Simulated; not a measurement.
Calculated with an electronic-structure code: PbBrF, relaxation

input.yaml:

```yaml
crystal:
  lattice:
    - [4.166284, 0.0, 0.0]
    - [0.0, 4.166284, 0.0]
    - [0.0, 0.0, 7.565094]
  atoms:
    - { symbol: Pb, position: [0.0, 0.5, 0.195] }
    - { symbol: Pb, position: [0.5, 0.0, 0.805] }
    - { symbol: F, position: [0.0, 0.0, 0.0] }
    - { symbol: F, position: [0.5, 0.5, 0.0] }
    - { symbol: Br, position: [0.0, 0.5, 0.65] }
    - { symbol: Br, position: [0.5, 0.0, 0.35] }
  symmetry: { tolerance: 0.0003 }
kpoints:
  mp_grid: { grid: [6, 6, 4], shift: [0, 0, 0] }
magnetization:
  spin_polarized: false
scf:
  occupations: { method: fermi_dirac }
  lower_state_search: "off"
hamiltonian:
  pseudopotentials: { kind: paw }
  xc: pbe
basis:
  ecutwfc: 420
  fft_grid_basis: typed
relax:
  max_steps: 80
  cell: { p_target: 0.0 }
  f_tol: 0.03
output:
  forces: true
  stress: true
  eigenvalues: true
  bader: true
  populations: true
  elf: true
  write_potential: true
  volumetric_format: npy
  dos:
    e_range: [-12, 8]
    de: 0.05
    projected: { site_lists: { Br: [Br], F: [F], Pb: [Pb] } }
checkpoint:
  read: saved_state
```

The command:

```bash
dft run input.yaml --threads 2 --pin off --max-ram 3584MiB --backend cpu --events-out ev --progress --plain --runs-dir out
```

Origin of the cell: a database entry, scaled a little.

The smearing width isn't typed, so it takes its default of 0.1 eV.

The saved state is a converged single point of the same cell.

Output (shortened):

```
Pseudopotentials: kind: paw
Pseudopotential: Pb, paw, valence charge 14, recommended cutoff 420 eV (normal), Pb.paw
Pseudopotential: F, paw, valence charge 7, recommended cutoff 420 eV (normal), F.paw
Pseudopotential: Br, paw, valence charge 7, recommended cutoff 420 eV (normal), Br.paw
Functional definition: PBE
  exchange = pbe_x(kappa = kappa, mu = beta*pi^2/3)
  correlation = pbe_c(beta = beta)
Crystal: 6 atoms, lattice volume = 131.314 Å³
Basis set: ecut = 420 eV, 2545 PW (Γ), exchange–correlation on 60×60×108 points (8 copies of the dense FFT grid, shifted against one another)
Bands: 34, of which v1, the nominal top of the filled ones, is band 28 counted from 1 (27 counted from 0)
Symmetry: 16 space group operations
[… 9 lines left out …]
Initial density: read from a saved state, or passed on in memory by an earlier SCF of this step, an earlier step, the calling program or the single point that the run made first
Functional: x = pbe(κ = 0.804, μ = 0.219515), c = pbe(β = 0.066725)
SCF iter   1: F=—  HF=-31000.263590 eV  Δρ=2.94e-4  dr2=8.41e-5
SCF iter   2: F=—  HF=-31000.263686 eV  Δρ=1.53e-4  dr2=1.56e-5
SCF iter   3: F=—  HF=-31000.263778 eV  Δρ=4.02e-5  dr2=1.63e-6
SCF iter   4: F=—  HF=-31000.263782 eV  Δρ=2.63e-5  dr2=5.90e-7
SCF iter   5: F=-31000.263782 eV  HF=-31000.263782 eV  Δρ=7.75e-6  dr2=3.66e-8
relax step   1: F+E_penalty+E_count = -31000.263782 eV  Δ(F+E_penalty+E_count) = +0.000e0 eV  max|allowed force component| = 1.193e-1 eV/Å  Δτ_max = 0.0000 Å  P = +2.872 GPa  Ω = 131.314 Å³ […]
relax step   2: F+E_penalty+E_count = -31000.293670 eV  Δ(F+E_penalty+E_count) = -2.989e-2 eV  max|allowed force component| = 1.059e-1 eV/Å  Δτ_max = 0.0265 Å  P = -1.355 GPa  Ω = 141.626 Å³ […]
relax step   3: F+E_penalty+E_count = -31000.315489 eV  Δ(F+E_penalty+E_count) = -2.182e-2 eV  max|allowed force component| = 3.586e-2 eV/Å  Δτ_max = 0.0142 Å  P = -0.083 GPa  Ω = 138.383 Å³ […]
relax step   4: F+E_penalty+E_count = -31000.318518 eV  Δ(F+E_penalty+E_count) = -3.029e-3 eV  max|allowed force component| = 3.562e-3 eV/Å  Δτ_max = 0.0213 Å  P = +0.014 GPa  Ω = 138.887 Å³ […]
relax step   5: F+E_penalty+E_count = -31000.318869 eV  Δ(F+E_penalty+E_count) = -3.511e-4 eV  max|allowed force component| = 4.570e-3 eV/Å  Δτ_max = 0.0060 Å  P = +0.005 GPa  Ω = 139.259 Å³ […]
relax step   6: F+E_penalty+E_count = -31000.318709 eV  Δ(F+E_penalty+E_count) = +1.600e-4 eV  max|allowed force component| = 3.757e-4 eV/Å  Δτ_max = 0.0051 Å  P = +0.002 GPa  Ω = 139.490 Å³ […]
relax step   7: F+E_penalty+E_count = -31000.334368 eV  Δ(F+E_penalty+E_count) = -1.566e-2 eV  max|allowed force component| = 6.917e-4 eV/Å  Δτ_max = 0.0000 Å  P = +0.203 GPa  Ω = 139.490 Å³  stress off target by 3.18e-1 GPa […]
relax step   8: F+E_penalty+E_count = -31000.335254 eV  Δ(F+E_penalty+E_count) = -8.861e-4 eV  max|allowed force component| = 1.860e-3 eV/Å  Δτ_max = 0.0180 Å  P = +0.075 GPa  Ω = 140.865 Å³ […]
relax step   9: F+E_penalty+E_count = -31000.334693 eV  Δ(F+E_penalty+E_count) = +5.606e-4 eV  max|allowed force component| = 2.304e-3 eV/Å  Δτ_max = 0.0139 Å  P = +0.021 GPa  Ω = 141.823 Å³ […]
relax step  10: F+E_penalty+E_count = -31000.334283 eV  Δ(F+E_penalty+E_count) = +4.107e-4 eV  max|allowed force component| = 1.729e-3 eV/Å  Δτ_max = 0.0058 Å  P = -0.011 GPa  Ω = 142.159 Å³ […]
relax step  11: F+E_penalty+E_count = -31000.338755 eV  Δ(F+E_penalty+E_count) = -4.472e-3 eV  max|allowed force component| = 1.562e-3 eV/Å  Δτ_max = 0.0000 Å  P = +0.014 GPa  Ω = 142.159 Å³  stress off target by 1.03e-1 GPa […]
relax step  12: F+E_penalty+E_count = -31000.338657 eV  Δ(F+E_penalty+E_count) = +9.825e-5 eV  max|allowed force component| = 2.036e-3 eV/Å  Δτ_max = 0.0109 Å  P = +0.021 GPa  Ω = 142.891 Å³ […]
relax step  13: F+E_penalty+E_count = -31000.337872 eV  Δ(F+E_penalty+E_count) = +7.842e-4 eV  max|allowed force component| = 1.211e-2 eV/Å  Δτ_max = 0.0163 Å  P = +0.030 GPa  Ω = 143.710 Å³ […]
relax step  14: F+E_penalty+E_count = -31000.335406 eV  Δ(F+E_penalty+E_count) = +2.466e-3 eV  max|allowed force component| = 5.184e-2 eV/Å  Δτ_max = 0.0148 Å  P = -0.132 GPa  Ω = 144.859 Å³ […]
relax step  15: F+E_penalty+E_count = -31000.337830 eV  Δ(F+E_penalty+E_count) = +4.196e-5 eV  max|allowed force component| = 1.231e-4 eV/Å  Δτ_max = 0.0020 Å  P = -0.001 GPa  Ω = 143.780 Å³ […]
relax step  16: F+E_penalty+E_count = -31000.340165 eV  Δ(F+E_penalty+E_count) = -2.334e-3 eV  max|allowed force component| = 8.985e-5 eV/Å  Δτ_max = 0.0000 Å  P = +0.010 GPa  Ω = 143.780 Å³  stress off target by 5.88e-2 GPa […]
relax step  17: F+E_penalty+E_count = -31000.339457 eV  Δ(F+E_penalty+E_count) = +7.075e-4 eV  max|allowed force component| = 1.409e-3 eV/Å  Δτ_max = 0.0152 Å  P = +0.015 GPa  Ω = 144.737 Å³ […]
relax step  18: F+E_penalty+E_count = -31000.340805 eV  Δ(F+E_penalty+E_count) = -1.348e-3 eV  max|allowed force component| = 1.359e-3 eV/Å  Δτ_max = 0.0000 Å  P = +0.020 GPa  Ω = 144.737 Å³  stress off target by 4.85e-2 GPa […]
SCF 18 converged in 5 iterations: F = -31000.340805 eV  dr2 = 4.35e-11
basis re-selected at this cell: Δ(F+E_penalty+E_count) = -1.348e-3 eV, ΔP = +0.005 GPa vs the last step (what re-selecting the basis moved, of the pressure what is left beyond the Pulay corre […]
SCF converged after 5 iterations
Free energy (F): -31000.340805 eV
Harris-Foulkes:  -31000.340805 eV  (|F-HF|=4.37e-11)
Internal energy: -31000.340805 eV  (E = F + TS)
E sigma→0 (E₀):  -31000.340805 eV
Entropy (-TS):   -0.000000 eV (-0.000 meV/atom)
Fermi energy:    6.369639 eV
--- Per-component energies (eV) ---
  E_band       = -254.930299
  E_kinetic    = 1248.653337
  E_local      = -5016.581336  (includes V_loc(G=0)·N_el)
  E_nonlocal   = 987.489818
  E_hartree    = 2006.606979
  E_xc         = -1130.817015
  E_vxc        = -676.662250  (∫ρ·V_xc dr)
  E_paw        = -25697.491512  (= ΣΔE_a)
  E_vpaw       = -811.047797  (= ΣTr[D̂ρ^β])
  E_aug_tail   = 0.004193  (compensation charges beyond the density's cutoff)
  E_ewald      = -3398.205270
  E_smearing   = -0.000000  (= −TS)
  Σ components = -31000.340805   (vs F -31000.340805, Δ=0.00e0)
--- Forces (eV/Å), atoms counted from 1 ---
  atom   1  Pb    -0.000000    -0.000000     0.001359
  atom   2  Pb     0.000000     0.000000    -0.001359
  atom   3  F      0.000000     0.000000     0.000000
  atom   4  F     -0.000000    -0.000000    -0.000000
  atom   5  Br     0.000000     0.000000     0.000567
  atom   6  Br    -0.000000    -0.000000    -0.000567
  max |Σ_I F_I| component: 7.05e-18 eV/Å
--- Stress (GPa, compression-positive) ---
        0.005043       0.000000      -0.000000
        0.000000       0.005043      -0.000000
       -0.000000      -0.000000       0.048492
  P = ⅓ Tr σ = 0.0195 GPa (0.195 kbar)
--- Relaxed structure (14 steps of the walk, 13 accepted, 4 SCFs on fresh bases) ---
  F+E_penalty+E_count = -31000.340805 eV   max|allowed force component| = 1.359e-3 eV/Å   (the final SCF, on the basis selected at the relaxed cell)
  cell:  # Å, volume = 144.7372 Å³
    - [4.158549, 0.0, 0.0]
    - [0.0, 4.158549, 0.0]
    - [0.0, 0.0, 8.369443]
  atoms:
    - { symbol: Pb, position: [0.0, 0.5, 0.180682] }
    - { symbol: Pb, position: [0.5, 0.0, 0.819318] }
    - { symbol: F, position: [0.0, 0.0, 0.0] }
    - { symbol: F, position: [0.5, 0.5, 0.0] }
    - { symbol: Br, position: [0.0, 0.5, 0.662925] }
    - { symbol: Br, position: [0.5, 0.0, 0.337075] }
--- Löwdin populations: 6 sites ---
  site symbol       q [e]
     0     Pb     13.0937
     1     Pb     13.0937
     2      F      7.5262
     3      F      7.5262
     4     Br      7.3070
     5     Br      7.3070
  spilling = 0.002610 (of n_electrons = 56.000000)
--- Bader charges: 6 sites ---
  site symbol  charge [e]  shift [e]
     0     Pb      1.3943     0.0000
     1     Pb      1.3943     0.0000
     2      F     -0.7767     0.0000
     3      F     -0.7767     0.0000
     4     Br     -0.6176     0.0000
     5     Br     -0.6176     0.0000
  estimated error of the sums over rays = 1.7e-4 e
```

The starting structure.

Space group P4/nmm (No. 129); the run's cell has a = 4.166 Å, b = 4.166 Å, c = 7.565 Å, α = 90.00°, β = 90.00°, γ = 90.00°. Shortest distances: F–Pb 2.55 Å, F–F 2.95 Å, Br–Pb 3.17 Å, Br–F 3.37 Å.

After:

Space group P4/nmm (No. 129); the run's cell has a = 4.159 Å, b = 4.159 Å, c = 8.369 Å, α = 90.00°, β = 90.00°, γ = 90.00°. Shortest distances: F–Pb 2.57 Å, F–F 2.94 Å, Br–Pb 3.22 Å, Br–F 3.50 Å.

```yaml
Free_energy_lowered_by: 12.8 meV/atom
Volume_change: 10.22 %
Final_pressure: 0.02 GPa
Relaxation_steps_listed: 18
```

Caveats: no dispersion correction, so spacings can come out too large where layers or molecules are weakly bound; no spin-orbit coupling, though heavy elements are present; the relaxation held the start's symmetry, so the end may be a saddle point.

Time: 130 s of wall time on 2 CPU thread(s) of a shared host, from a saved density.
